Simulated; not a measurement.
## What DFT gives for LaAs

```
As La
1.0
     0.00000    3.09585    3.09585
     3.09585    0.00000    3.09585
     3.09585    3.09585    0.00000
As La
1 1
Direct
  0.00000 0.00000 0.00000
  0.50000 0.50000 0.50000
```

Method: PBE, no spin polarisation; PAW, plane waves to 420 eV, 9×9×9 Γ-centred mesh, fermi-dirac occupations (width 0.1 eV), atoms fixed.

Question: Is there a gap?

Answer: It is a metal, with about 0.091 states/eV a cell as the mean within 0.25 eV of the Fermi level, mostly As p (46 %), La d (40 %) and La f (13 %).

Question: What does the stress say?

Answer: The pressure is 0.1 GPa (compression positive), so with the atoms held at these fractions the cell is close to zero pressure.

Question: Give the Bader charges.

Answer: Bader charges in e: La +1.57, As -1.57. In the mean La gives up most and As takes most.

Question: Describe some of the short contacts.

Answer: As–La at 3.10 Å: least valence density 0.22 e/Å³ and ELF 0.26 there. These are pseudo-fields; inside the PAW spheres they differ from the all-electron ones.

Origin: a database entry at a rescaled volume. Caveats: f levels without a U or exact exchange are poorly placed.

Timing: the run behind this (2 atoms in its input) took 21 s of wall time on one thread (processor not recorded). The program was a development build.
